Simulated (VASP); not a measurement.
The system is HgPt.

```
CELL_PARAMETERS angstrom
2.97100 0.00000 0.00000
0.00000 2.97100 0.00000
0.00000 0.00000 3.82500
ATOMIC_POSITIONS crystal
Hg 0.00000 0.00000 0.00000
Pt 0.50000 0.50000 0.50000
```

| Property | Result |
| --- | --- |
| Program | VASP 6.6.1 |
| Task | single point |
| Functional | PBE |
| Potentials or basis | VASP PAW PBE potentials, release 64 (Hg, Pt) |
| Cutoff | 900 eV |
| k mesh | 13 × 13 × 10 |
| Occupations | methfessel-paxton, width 0.05 eV |
| Spin | no spin polarisation |

On this cell: pressure 13.4 GPa; largest force under 0.003 eV/Å; band gap on the k mesh none (metal or under the smearing width).

The same run follows on a disturbed copy (grid = ENCUT=900 k=13x13x10 ISMEAR=1 SIGMA=0.05 PREC=Accurate EDIFF=1e-08 LREAL=False ADDGRID=False LASPH=True; atoms moved at random, drawn with an rms of 0.1 Å):

```
CELL_PARAMETERS angstrom
2.97100 0.00000 0.00000
0.00000 2.97100 0.00000
0.00000 0.00000 3.82500
ATOMIC_POSITIONS crystal
Hg 0.02509 0.01490 0.97998
Pt 0.53150 0.47695 0.51056
```

Task: What does the disturbed cell give?

Result: The energy (extrapolated to zero smearing) moves by +53.0 meV/atom; pressure 15.7 GPa; largest force 1.410 eV/Å; band gap on the k mesh none (metal or under the smearing width).

Forces on the atoms (eV/Å):
```
Hg   0.107 -0.603  1.270
Pt  -0.107  0.603 -1.270
```

Stress tensor (GPa, compression positive):
```
15.63 -0.19  0.34
-0.19 14.78 -1.95
 0.34 -1.95 16.81
```

Cost: of two timed runs behind this (PBE single point; inputs of 2 atoms), the shorter took 4.7 min of wall time and the longer 25 min, on one MPI rank of AMD EPYC 7571. Launch command: `mpirun -np 1 vasp_std > vasp.out`. The hosts were shared with other jobs, which can slow a run.
